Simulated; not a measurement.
Something may be wrong with this calculation of Nb2AlC.

The input input.yaml:

```yaml
crystal:
  lattice:
    - [3.1225695162, 0.0, 0.0]
    - [-1.5612847581, 2.7042245261, 0.0]
    - [0.0, 0.0, 13.93806553]
  atoms:
    - { symbol: Nb, position: [0.3333333333, 0.6666666667, 0.4102514], spin: 2.0 }
    - { symbol: Nb, position: [0.6666666667, 0.3333333333, 0.9102514] }
    - { symbol: Nb, position: [0.6666666667, 0.3333333333, 0.5897486] }
    - { symbol: Nb, position: [0.3333333333, 0.6666666667, 0.0897486] }
    - { symbol: Al, position: [0.6666666667, 0.3333333333, 0.25] }
    - { symbol: Al, position: [0.3333333333, 0.6666666667, 0.75] }
    - { symbol: C, position: [0.0, 0.0, 0.5] }
    - { symbol: C, position: [0.0, 0.0, 0.0] }
hamiltonian:
  xc: pbesol
  pseudopotentials: { kind: paw }
kpoints:
  mp_grid: { grid: [10, 10, 2] }
  band_path:
    path:
      - [[0.0, 0.0, 0.0], [0.5, 0.0, 0.0], [0.3333333333, 0.3333333333, 0.0], [0.0, 0.0, 0.0], [0.0, 0.0, 0.5], [0.5, 0.0, 0.5], [0.3333333333, 0.3333333333, 0.5], [0.0, 0.0, 0.5]]
      - [[0.5, 0.0, 0.5], [0.5, 0.0, 0.0]]
      - [[0.3333333333, 0.3333333333, 0.0], [0.3333333333, 0.3333333333, 0.5]]
    npoints: 10
scf:
  occupations: { method: fermi_dirac, width: 0.05 }
  n_extra_bands: 20
  max_iter: 80
output:
  forces: true
  stress: true
  eigenvalues: true
  fatbands: false
```

Potentials or basis: built-in PAW.

Command:

```sh
$ dft run input.yaml --threads 4 --pin off --max-ram 11264MiB --backend cpu --events-out ev --progress --plain --runs-dir out
```

Output:

```text
Error: inconsistent input (magnetization.spin_polarized): false but per-atom `spin:`, `per_species`, `initial_magnetization`, `magnetic_field`, or `spin_locking` is set
```

Problem. How did it end, and where is the flaw?

Solution. The program refused the input. The input holds a flaw that was put in on purpose: a moment without spin polarisation (magnetization = left out; crystal.atoms[0].spin = 2).

A sound run on the same cell differs in these lines of the main input:
```diff
@@ -7 +7 @@
-    - { symbol: Nb, position: [0.3333333333, 0.6666666667, 0.4102514], spin: 2.0 }
+    - { symbol: Nb, position: [0.3333333333, 0.6666666667, 0.4102514] }
@@ -29 +28,0 @@
-  max_iter: 80
@@ -34 +33 @@
-  fatbands: false
+  fatbands: true
```
